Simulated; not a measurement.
# ScCuO2: further runs on the relaxed cell

One table from this session's results is given with a row withheld; the runs are named, their logs left out.

Program: an electronic-structure code. Level of theory: DFT r2SCAN, scalar-relativistic, plane waves, PAW. These are calculated values, not measurements.

## The structure to begin with

Symmetry: R-3m, No. 166, trigonal system. The conventional cell has a = 3.216 Å, b = 3.216 Å, c = 17.030 Å, α = 90.00°, β = 90.00°, γ = 120.00°. Sc (site symmetry -3m) is surrounded by 6 O at 2.12 Å. Around Cu (site symmetry -3m) lie 2 O at 1.82 Å. O (site symmetry 3m) has 1 Cu at 1.82 Å and 3 Sc at 2.12 Å in its first shell of neighbours.

Structure file:

```
Sc Cu O
1.0
     1.60795    0.92835    5.67658
    -1.60795    0.92835    5.67658
     0.00000   -1.85670    5.67658
Sc Cu O
1 1 2
Direct
  0.50000 0.50000 0.50000
  0.00000 0.00000 0.00000
  0.10696 0.10696 0.10696
  0.89304 0.89304 0.89304
```

This cell was relaxed beforehand with the same method: volume 12.71 Å³/atom, gap on the mesh 2.47 eV.

The first run:

Input file input.yaml:

```yaml
crystal:
  lattice:
    - [1.591705543, 0.9189716237, 5.6192322038]
    - [-1.591705543, 0.9189716237, 5.6192322038]
    - [0.0, -1.8379432474, 5.6192322038]
  atoms:
    - { symbol: Sc, position: [0.5, 0.5, 0.5] }
    - { symbol: Cu, position: [0.0, 0.0, 0.0] }
    - { symbol: O, position: [0.1069555236, 0.1069555236, 0.1069555236] }
    - { symbol: O, position: [0.8930444764, 0.8930444764, 0.8930444764] }
basis:
  ecutwfc: 500
kpoints:
  mp_grid: { grid: [12, 12, 12] }
hamiltonian:
  xc: r2scan
scf:
  occupations: { method: gaussian, width: 0.02 }
output:
  forces: true
  stress: true
  eigenvalues: true
  write_density: true
  write_potential: true
  elf: true
  volumetric_format: npy
relax:
  adjacent_minimum: "off"
  f_tol: 0.01
  max_steps: 30
  cell: { stress_tol: 0.1, fix: [volume] }
```

Command:

```bash
dft run input.yaml --threads 1 --pin off --max-ram 2560MiB --backend cpu --events-out ev --progress --plain --runs-dir out
```

Among the steps run: Point at V/V0 = 0.97; The cell scaled to 1.03 of its volume; Point at V/V0 = 0.94; Volume × 1.06; The cell scaled to 0.91 of its volume; Point at V/V0 = 1.10; Point at V/V0 = 0.88.

One table of the session follows, with a row left open; its other results are not shown here.

It belongs to the step «Fit of the equation of state». 

```
volume (Å³/atom)  energy above the lowest point (meV/atom)  pressure (GPa)  gap on the mesh (eV)
          11.185                                     100.2           23.32                  2.29
          11.567                                      53.4           16.16                  2.36
          11.948                                      22.6            9.97                  2.41
          12.329                                       5.4            4.62                  2.44
          12.710                                       0.0            0.01                  2.47
          13.092                                         ?               ?                     ?
          13.473                                      18.5           -7.43                  2.48
          13.982                                      48.4          -11.29                  2.47
```

Estimate the missing values for volume (Å³/atom) = 13.092.

Worked estimate for «energy above the lowest point (meV/atom)». A straight line through the neighbours (12.710, 0.0) and (13.473, 18.5) gives 0.0 + (18.5 − 0.0) × (13.092 − 12.710) / (13.473 − 12.710) = 9.3; a parabola fitted to 4 rows on both sides gives 5.0.

**Answer.** energy above the lowest point (meV/atom): 4.9; pressure (GPa): -3.99; gap on the mesh (eV): 2.48. In «energy above the lowest point (meV/atom)» the line misses by +4.4 and the parabola by +0.1.

Wall time of the runs with 4 atoms in the input, where recorded: r2SCAN cell relaxation, 55 s; r2SCAN fixed-volume relaxation (7 runs), 74 to 95 s each. They ran on one thread of Intel Xeon Platinum 8488C (Sapphire Rapids). Each time covers all that its run computed. The hosts were shared with other jobs. The program was a development build.
